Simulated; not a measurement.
# HgTe (I-4m2): notebook

Runs on HgTe. Level: LDA. Tasks: single point, equation of state.

All numbers are computed with an electronic-structure code; they aren't measurements. Logs are shortened: lines on timing, memory, paths and dates and some standing lists are left out, and cuts for length are marked.

## Step 1: The crystal as given

Symmetry: I-4m2, No. 119, tetragonal system. Conventional cell: a = 6.091 Å, b = 6.091 Å, c = 3.119 Å, α = 90.00°, β = 90.00°, γ = 90.00°. Hg (site symmetry -4m2) is surrounded by 2 Hg at 3.12 Å and 4 Te at 3.14 Å. Te (site symmetry -4m2) is surrounded by 2 Te at 3.12 Å and 4 Hg at 3.14 Å.

Measurements of this composition are mostly on another form, of space group No. 216.

## Step 2: Single point, LDA, 27.19 Å³/atom (volume scaled by 0.94)

File input.yaml:

```yaml
crystal:
  lattice:
    - [-2.9834303915, 2.9834303915, 1.5275763738]
    - [2.9834303915, -2.9834303915, 1.5275763738]
    - [2.9834303915, 2.9834303915, -1.5275763738]
  atoms:
    - { symbol: Hg, position: [0.75, 0.25, 0.5] }
    - { symbol: Te, position: [0.0, 0.0, 0.0] }
hamiltonian:
  xc: lda
  pseudopotentials: { kind: paw }
kpoints:
  mp_grid: { grid: [10, 10, 10] }
scf:
  occupations: { method: fermi_dirac, width: 0.05 }
output:
  forces: true
  stress: true
  eigenvalues: true
```

Potentials or basis: built-in PAW.

The run is started by

```console
$ dft run input.yaml --threads 2 --pin off --max-ram 5632MiB --backend cpu --events-out ev --progress --plain --runs-dir out
```

Log:

```text
Warning: RAYON_NUM_THREADS=2 ignored (pool sized by the plan → 2); use --threads N
Engine: dft, aarch64-unknown-linux-gnu
Pseudopotentials: kind: paw
Pseudopotential: Hg, paw, valence charge 20, recommended cutoff 420 eV (normal), Hg.paw
Pseudopotential: Te, paw, valence charge 16, recommended cutoff 420 eV (normal), Te.paw
Functional definition: SPW92
  exchange = slater_x
  correlation = pw_c
Crystal: 2 atoms, lattice volume = 54.387 Å³
Basis set: ecut = 420 eV, 1073 PW (Γ)
Bands: 22, of which v1, the nominal top of the filled ones, is band 18 counted from 1 (17 counted from 0)
Symmetry: 8 space group operations
Space group: I-4m2 (ITA 119), of the structure as read, at distance tolerance 3.8e-5 Å
k-points: 102 of 1000 (time reversal used)
Non-local potential: Hg, projectors of the file, l = 0: 3, l = 1: 2, l = 2: 2, l = 3: 1
Non-local potential: Te, projectors of the file, l = 0: 2, l = 1: 2, l = 2: 2, l = 3: 2
PAW form: soft (Blöchl's): semilocal exchange-correlation on the pseudo side does not see the compensation charge
PAW frozen core: Hg, regenerated for the run's functional, and the local potential with it (the file was generated under x = pbe(κ = 0.804, μ = 0.2195149727645171), c = pbe(β = 0.06672455060314922))
PAW frozen core: Te, regenerated for the run's functional, and the local potential with it (the file was generated under x = pbe(κ = 0.804, μ = 0.2195149727645171), c = pbe(β = 0.06672455060314922))
PAW one-centre angular grid: Hg, 590 points (default); XC on 64 Gauss nodes
PAW one-centre angular grid: Te, 590 points (default); XC on 64 Gauss nodes
Initial density: superposition of atomic densities (neutral atoms: chi_scale 0, normalization atom), corrected by the library's trained network
Initial wavefunctions: pseudopotential atomic-orbital guess
Functional: x = slater, c = lda
SCF iter   1: F=—  HF=-20349.608327 eV  |F-HF|=—  |Δ(HF+E_count)|=         —  Δρ=5.54e-3  dr2=1.39e-2  ethr=1.77e-3  ⟨swp⟩=6.1  Hψ=10357  notcnv=0
preconditioner: auto → Kerker (q_TF=auto, 2.547 Å⁻¹)  [metal: Δε(μ)=0.006 eV  Ē_g=10.320 eV  σ=0.050 eV  W_gap=0.03  n_scr=16 (ndim 8)  ℏωp=21.4 eV  f_vac=0.000  D(μ)=1.25/eV (n_scr^D=4)]
SCF iter   2: F=—  HF=-20349.604699 eV  |F-HF|=—  |Δ(HF+E_count)|=   3.63e-3  Δρ=2.87e-3  dr2=3.85e-3  ethr=3.86e-5  ⟨swp⟩=2.0  Hψ=3842  notcnv=0
SCF iter   3: F=—  HF=-20349.603582 eV  |F-HF|=—  |Δ(HF+E_count)|=   1.12e-3  Δρ=5.04e-4  dr2=1.21e-4  ethr=1.07e-5  ⟨swp⟩=2.5  Hψ=3509  notcnv=0
SCF iter   4: F=—  HF=-20349.603569 eV  |F-HF|=—  |Δ(HF+E_count)|=   1.34e-5  Δρ=1.24e-4  dr2=9.77e-6  ethr=3.37e-7  ⟨swp⟩=1.9  Hψ=2830  notcnv=0
SCF iter   5: F=—  HF=-20349.603571 eV  |F-HF|=—  |Δ(HF+E_count)|=   2.45e-6  Δρ=3.09e-5  dr2=4.29e-7  ethr=2.71e-8  ⟨swp⟩=2.4  Hψ=3243  notcnv=0
SCF iter   6: F=-20349.603571 eV  HF=-20349.603571 eV  |F-HF|=1.19e-8  |Δ(HF+E_count)|=   1.65e-8  Δρ=7.59e-6  dr2=3.10e-8  ethr=2.78e-10  ⟨swp⟩=6.6  Hψ=9953  notcnv=0
SCF 1 converged in 6 iterations: F = -20349.603571 eV  dr2 = 3.10e-8
SCF converged after 6 iterations
Free energy (F): -20349.603571 eV
Harris-Foulkes:  -20349.603571 eV  (|F-HF|=1.19e-8)
Internal energy: -20349.592848 eV  (E = F + TS)
E sigma→0 (E₀):  -20349.598209 eV
Entropy (-TS):   -0.010723 eV (-5.362 meV/atom)
Fermi energy:    11.730806 eV
--- Per-component energies (eV) ---
  E_band       = -664.180600
  E_kinetic    = 785.846141
  E_local      = -3861.037998  (includes V_loc(G=0)·N_el)
  E_nonlocal   = -224.395549
  E_hartree    = 1916.194701
  E_xc         = -342.834935
  E_vxc        = -366.861115  (∫ρ·V_xc dr)
  E_paw        = -14165.080511  (= ΣΔE_a)
  E_vpaw       = -830.119679  (= ΣTr[D̂ρ^β])
  E_aug_tail   = 0.000616  (compensation charges beyond the density's cutoff)
  E_ewald      = -4459.540067
  E_core_change = 1.254754  (= ΣΔE_core)
  E_smearing   = -0.010723  (= −TS)
  E_closure    = 0.000000  (closes the sum)
  Σ components = -20349.603571   (vs F -20349.603571, Δ=0.00e0)
--- Forces (eV/Å), atoms counted from 1 ---
  atom   1  Hg    -0.00000000    -0.00000000     0.00000000
  atom   2  Te     0.00000000     0.00000000    -0.00000000
  max |Σ_I F_I| component: 1.38e-17 eV/Å
--- Stress (GPa, compression-positive) ---
       -4.141691       0.000000       0.000000
        0.000000      -4.141691       0.000000
        0.000000       0.000000       1.014772
  P = ⅓ Tr σ = -2.4229 GPa (-24.229 kbar)
--- Band table (eV; the first three rows and the last of 102) ---
  k-point 0: bands = ["-103.2357", "-51.5294", "-51.5193", "-51.5193", "-25.2576", "-25.1749", "-25.1749", "-25.1447", "-25.1445", "-1.1415", "4.0513", "4.8364", "4.9379", "5.4444", "5.4444", "8.1905", "9.1229", "9.1229", "15.5111", "16.3575", "18.7414", "18.7414"]
  k-point 1: bands = ["-103.2357", "-51.5294", "-51.5194", "-51.5193", "-25.2576", "-25.1749", "-25.1749", "-25.1447", "-25.1444", "-1.0937", "4.0480", "4.8390", "4.8949", "5.4427", "5.4522", "7.4416", "9.2567", "9.8878", "15.4740", "16.4297", "18.1821", "18.3872"]
  k-point 2: bands = ["-103.2357", "-51.5294", "-51.5194", "-51.5193", "-25.2575", "-25.1749", "-25.1748", "-25.1447", "-25.1441", "-0.9609", "4.0368", "4.7914", "4.8246", "5.4380", "5.4699", "6.5004", "9.6254", "10.9008", "15.3762", "16.2038", "17.0945", "18.2695"]
  k-point 101: bands = ["-103.2357", "-51.5295", "-51.5195", "-51.5195", "-25.2574", "-25.1746", "-25.1746", "-25.1453", "-25.1426", "-0.4356", "4.0017", "5.1907", "5.4782", "5.4782", "5.5266", "7.0736", "7.0736", "7.0827", "15.1340", "19.2675", "20.0516", "20.0516"]
```

Run time: 4.8 s. Hardware: 2 threads of Arm Neoverse V2, shared host; peak memory 0.4 GiB.

What came out:

| Quantity | Value |
| --- | --- |
| Free energy | -20349.6036 eV |
| Pressure | -2.4 GPa |
| Band gap on the k mesh | none (metal or under the smearing width) |

Caveat: the PAW data sets come from PBE, with cores solved anew for the run's functional, which leaves a small shift of forces and pressure.

## Step 3: Single point, LDA, 27.77 Å³/atom (volume scaled by 0.96)

input.yaml: that of step 2 with these lines changed.

```diff
@@ -2,5 +2,5 @@
   lattice:
-    - [-2.9834303915, 2.9834303915, 1.5275763738]
-    - [2.9834303915, -2.9834303915, 1.5275763738]
-    - [2.9834303915, 2.9834303915, -1.5275763738]
+    - [-3.0044411569, 3.0044411569, 1.5383343083]
+    - [3.0044411569, -3.0044411569, 1.5383343083]
+    - [3.0044411569, 3.0044411569, -1.5383343083]
   atoms:
```

Potentials or basis: built-in PAW.

The run is started by

```console
$ dft run input.yaml --threads 2 --pin off --max-ram 5632MiB --backend cpu --events-out ev --progress --plain --runs-dir out
```

It took 4.7 s on 2 threads of Arm Neoverse V2, shared host; peak memory 0.41 GiB.

Results (log left out):

| Property | Result |
| --- | --- |
| Free energy | -20349.5826 eV |
| Pressure | -3.4 GPa |
| Band gap on the k mesh | none (metal or under the smearing width) |

Caveat: the PAW data sets come from PBE, with cores solved anew for the run's functional, which leaves a small shift of forces and pressure.

## Step 4: Single point, LDA, 28.35 Å³/atom (volume scaled by 0.98)

File input.yaml:

```yaml
crystal:
  lattice:
    - [-3.0251620955, 3.0251620955, 1.5489438457]
    - [3.0251620955, -3.0251620955, 1.5489438457]
    - [3.0251620955, 3.0251620955, -1.5489438457]
  atoms:
    - { symbol: Hg, position: [0.75, 0.25, 0.5] }
    - { symbol: Te, position: [0.0, 0.0, 0.0] }
hamiltonian:
  xc: lda
  pseudopotentials: { kind: paw }
kpoints:
  mp_grid: { grid: [10, 10, 10] }
scf:
  occupations: { method: fermi_dirac, width: 0.05 }
output:
  forces: true
  stress: true
  eigenvalues: true
  write_density: true
  write_potential: true
  elf: true
  volumetric_format: npy
```

The run is started by

```console
$ dft run input.yaml --threads 2 --pin off --max-ram 5632MiB --backend cpu --events-out ev --progress --plain --runs-dir out
```

It took 7.1 s on 2 threads of Arm Neoverse V2, shared host; peak memory 0.42 GiB.

It converged, with:

| Property | Result |
| --- | --- |
| Free energy | -20349.5554 eV |
| Pressure | -4.2 GPa |
| Band gap on the k mesh | none (metal or under the smearing width) |

Caveat: the PAW data sets come from PBE, with cores solved anew for the run's functional, which leaves a small shift of forces and pressure.

## Step 5: Single point, LDA, 28.93 Å³/atom

File input.yaml:

```yaml
crystal:
  lattice:
    - [-3.045603, 3.045603, 1.55941]
    - [3.045603, -3.045603, 1.55941]
    - [3.045603, 3.045603, -1.55941]
  atoms:
    - { symbol: Hg, position: [0.75, 0.25, 0.5] }
    - { symbol: Te, position: [0.0, 0.0, 0.0] }
hamiltonian:
  xc: lda
  pseudopotentials: { kind: paw }
kpoints:
  mp_grid: { grid: [10, 10, 10] }
scf:
  occupations: { method: fermi_dirac, width: 0.05 }
output:
  forces: true
  stress: true
  eigenvalues: true
```

The run is started by

```console
$ dft run input.yaml --threads 2 --pin off --max-ram 5632MiB --backend cpu --events-out ev --progress --plain --runs-dir out
```

Run time: 7.7 s. Hardware: 2 threads of Arm Neoverse V2, shared host; peak memory 0.41 GiB.

It converged, with:

- Free energy: -20349.5227 eV
- Pressure: -4.9 GPa
- Band gap on the k mesh: none (metal or under the smearing width)

Caveat: the PAW data sets come from PBE, with cores solved anew for the run's functional, which leaves a small shift of forces and pressure.

## Step 6: Single point, LDA, 29.51 Å³/atom (volume scaled by 1.02)

input.yaml: that of step 5 with these lines changed.

```diff
@@ -2,5 +2,5 @@
   lattice:
-    - [-3.045603, 3.045603, 1.55941]
-    - [3.045603, -3.045603, 1.55941]
-    - [3.045603, 3.045603, -1.55941]
+    - [-3.0657731441, 3.0657731441, 1.5697375195]
+    - [3.0657731441, -3.0657731441, 1.5697375195]
+    - [3.0657731441, 3.0657731441, -1.5697375195]
   atoms:
```

Potentials or basis: built-in PAW.

The run is started by

```console
$ dft run input.yaml --threads 2 --pin off --max-ram 5632MiB --backend cpu --events-out ev --progress --plain --runs-dir out
```

Run time: 6 s. Hardware: 2 threads of Arm Neoverse V2, shared host; peak memory 0.41 GiB.

It converged, with:

| Quantity | Value |
| --- | --- |
| Free energy | -20349.4853 eV |
| Pressure | -5.5 GPa |
| Band gap on the k mesh | none (metal or under the smearing width) |

Caveat: the PAW data sets come from PBE, with cores solved anew for the run's functional, which leaves a small shift of forces and pressure.

## Step 7: Single point, LDA, 30.09 Å³/atom (volume scaled by 1.04)

File input.yaml:

```yaml
crystal:
  lattice:
    - [-3.0856813198, 3.0856813198, 1.5799309059]
    - [3.0856813198, -3.0856813198, 1.5799309059]
    - [3.0856813198, 3.0856813198, -1.5799309059]
  atoms:
    - { symbol: Hg, position: [0.75, 0.25, 0.5] }
    - { symbol: Te, position: [0.0, 0.0, 0.0] }
hamiltonian:
  xc: lda
  pseudopotentials: { kind: paw }
kpoints:
  mp_grid: { grid: [10, 10, 10] }
scf:
  occupations: { method: fermi_dirac, width: 0.05 }
output:
  forces: true
  stress: true
  eigenvalues: true
  write_density: true
  write_potential: true
  elf: true
  volumetric_format: npy
```

The run is started by

```console
$ dft run input.yaml --threads 2 --pin off --max-ram 5632MiB --backend cpu --events-out ev --progress --plain --runs-dir out
```

Run time: 7.8 s. Hardware: 2 threads of Arm Neoverse V2, shared host; peak memory 0.42 GiB.

Results (log left out):

```
Free energy            : -20349.4437 eV
Pressure               : -6.0 GPa
Band gap on the k mesh : none (metal or under the smearing width)
```

Caveat: the PAW data sets come from PBE, with cores solved anew for the run's functional, which leaves a small shift of forces and pressure.

## Step 8: Single point, LDA, 30.66 Å³/atom (volume scaled by 1.06)

File input.yaml:

```yaml
crystal:
  lattice:
    - [-3.1053358708, 3.1053358708, 1.5899944314]
    - [3.1053358708, -3.1053358708, 1.5899944314]
    - [3.1053358708, 3.1053358708, -1.5899944314]
  atoms:
    - { symbol: Hg, position: [0.75, 0.25, 0.5] }
    - { symbol: Te, position: [0.0, 0.0, 0.0] }
hamiltonian:
  xc: lda
  pseudopotentials: { kind: paw }
kpoints:
  mp_grid: { grid: [10, 10, 10] }
scf:
  occupations: { method: fermi_dirac, width: 0.05 }
output:
  forces: true
  stress: true
  eigenvalues: true
```

The run is started by

```console
$ dft run input.yaml --threads 2 --pin off --max-ram 5632MiB --backend cpu --events-out ev --progress --plain --runs-dir out
```

Run time: 5.6 s. Hardware: 2 threads of Arm Neoverse V2, shared host; peak memory 0.42 GiB.

Results (log left out):

```yaml
Free_energy: -20349.3987 eV
Pressure: -6.5 GPa
Band_gap_on_the_k_mesh: none (metal or under the smearing width)
```

Caveat: the PAW data sets come from PBE, with cores solved anew for the run's functional, which leaves a small shift of forces and pressure.

## Step 9: Equation of state, LDA

Potentials or basis: built-in PAW.

This step only gathers the single runs of the series.

Results:

```yaml
Equilibrium_volume: "25.99 Å³/atom (rough: see the caveat)"
Bulk_modulus_at_fixed_shape_and_positions: 60 GPa (rough)
```

Energy against volume, from the lowest point:
| volume (Å³/atom) | energy (meV/atom) |
| --- | --- |
| 27.193 | 0.00 |
| 27.772 | 10.47 |
| 28.351 | 24.09 |
| 28.929 | 40.44 |
| 29.508 | 59.16 |
| 30.086 | 79.91 |
| 30.665 | 102.42 |

Caveat: the minimum lies near or beyond the end of the volumes run; the cell was scaled at fixed shape and fractional positions, which overstates the stiffness of a crystal with free parameters, most of all of layers and chains.
